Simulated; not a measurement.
# Density of states of Na2Te

```
CELL_PARAMETERS angstrom
0.00000 3.65700 3.65700
3.65700 0.00000 3.65700
3.65700 3.65700 0.00000
ATOMIC_POSITIONS crystal
Na 0.25000 0.25000 0.25000
Na 0.75000 0.75000 0.75000
Te 0.00000 0.00000 0.00000
```

The cell is COD entry 1010877, as deposited and not checked against the literature; nothing was relaxed. It differs from other determinations.

Spin–orbit coupling is left out, though it moves levels of the heavy atoms by tenths of an eV or more.

Level of theory: DFT, PBE, all-electron LAPW, scalar-relativistic.

Sampling and basis: a Γ-centred 8×8×8 k mesh, Fermi–Dirac smearing of 0.03 eV, basis error target 0.5 meV/atom, no spin polarisation.

(1) Which of the resolved shells contributes most in the top eV of the valence band?

(2) Tabulate the density of states.

Answers

(1) Te 5p, with 94 % of all states there; Na 3s follows with 4 %.

(2) States per eV and cell, averaged over 0.6 eV, from -9.3 to 4.9 eV, with energies (bin centres) from the valence-band top; empty bins are left out. The partial columns, the largest 3 alone, are projections on Löwdin-orthogonalised atomic shells (those that the program's projection atoms carry: the occupied ones and, for some elements, an empty d or f shell; other empty shells have no column), summed over atoms of an element. Weights on diffuse s and p shells depend on that basis and aren't pure angular character.
| E (eV) | total | Te 5p | Na 3s | Te 5s |
| --- | --- | --- | --- | --- |
| -9.1 | 3.33 | 0.00 | 0.33 | 2.99 |
| -1.9 | 0.16 | 0.12 | 0.04 | 0.00 |
| -1.3 | 3.05 | 2.28 | 0.70 | 0.04 |
| -0.7 | 3.50 | 3.17 | 0.26 | 0.02 |
| -0.1 | 3.28 | 3.20 | 0.03 | 0.00 |
| 2.3 | 0.02 | 0.00 | 0.02 | 0.01 |
| 2.9 | 0.16 | 0.03 | 0.09 | 0.03 |
| 3.5 | 1.28 | 0.13 | 0.53 | 0.10 |
| 4.1 | 1.93 | 0.14 | 0.79 | 0.08 |
| 4.7 | 1.88 | 0.11 | 0.94 | 0.01 |

Run time: the run behind this (3 atoms in its input) took 4.9 s on one thread (processor not recorded). The program was a development build.
